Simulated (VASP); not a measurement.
# GaN: how does this run end? (band structure)

GaN, P6_3mc (no. 186), 4 atoms in the cell. PBE; PAW potentials Ga_d, N (PBE set).

INCAR:
```
GGA      = PE             # functional
ISMEAR   = 0              # smearing method
SIGMA    = 0.03           # smearing width, eV
LWAVE    = F              # write WAVECAR
LCHARG   = F              # write CHGCAR
NBANDS   = 32             # bands
PREC     = Accurate       # precision mode
LASPH    = T              # aspherical terms in the spheres
LREAL    = F              # projectors in reciprocal space
ALGO     = Normal         # electronic algorithm
EDIFF    = 1E-6           # SCF threshold, eV
NELM     = 62             # most SCF steps
GGA_COMPAT= F            
ENCUT    = 460            # plane-wave cutoff, eV
EFERMI   = MIDGAP        
```

KPOINTS:
```
Automatic mesh
0
Gamma
  1 1 1
  0 0 0
```

KPOINTS_OPT:
```
path GMKGALHA,LM,KH
12
line-mode
reciprocal
 0.0000000000  0.0000000000  0.0000000000  G
 0.5000000000  0.0000000000  0.0000000000  M

 0.5000000000  0.0000000000  0.0000000000  M
 0.3333333333  0.3333333333  0.0000000000  K

 0.3333333333  0.3333333333  0.0000000000  K
 0.0000000000  0.0000000000  0.0000000000  G

 0.0000000000  0.0000000000  0.0000000000  G
 0.0000000000  0.0000000000  0.5000000000  A

 0.0000000000  0.0000000000  0.5000000000  A
 0.5000000000  0.0000000000  0.5000000000  L

 0.5000000000  0.0000000000  0.5000000000  L
 0.3333333333  0.3333333333  0.5000000000  H

 0.3333333333  0.3333333333  0.5000000000  H
 0.0000000000  0.0000000000  0.5000000000  A

 0.5000000000  0.0000000000  0.5000000000  L
 0.5000000000  0.0000000000  0.0000000000  M

 0.3333333333  0.3333333333  0.0000000000  K
 0.3333333333  0.3333333333  0.5000000000  H
```

POSCAR:
```
GaN
1.0
    3.1800000000      0.0000000000      0.0000000000
   -1.5900000000      2.7539607840      0.0000000000
    0.0000000000      0.0000000000      5.1660000000
Ga N
2 2
Direct
    0.6666666667      0.3333333333      0.5000000000
    0.3333333333      0.6666666667      0.0000000000
    0.6666666667      0.3333333333      0.8750000000
    0.3333333333      0.6666666667      0.3750000000
```

Commands:
```
cat potpaw_PBE.64/Ga_d/POTCAR potpaw_PBE.64/N/POTCAR > POTCAR
mpirun -np 1 vasp_std > vasp.out
```

## Answer

The run ends normally, but its results are wrong: band energies at the path's corners off by up to 1.76 eV; smallest gap over path and mesh 1.183 in place of 1.973 eV.

Cause: one k point for a small cell. A small cell has a large Brillouin zone, which one k point can't stand for.

What mends it: k mesh: 1 × 1 × 1 becomes 7 × 7 × 4.

The faulty run was also given a lower NELM, to keep it short.

The working inputs serve as the yardstick here. Their own meshes and cutoffs needn't be converged.

Wall-clock times with 4 atoms in the input: PBE band structure (2 runs), 88 s to 1.9 min each; PBE relaxation, 52 min. They ran on one MPI rank of Intel Xeon Platinum 8259CL (Skylake/Cascade Lake). This isn't a like-for-like benchmark. The hosts were shared with other jobs.
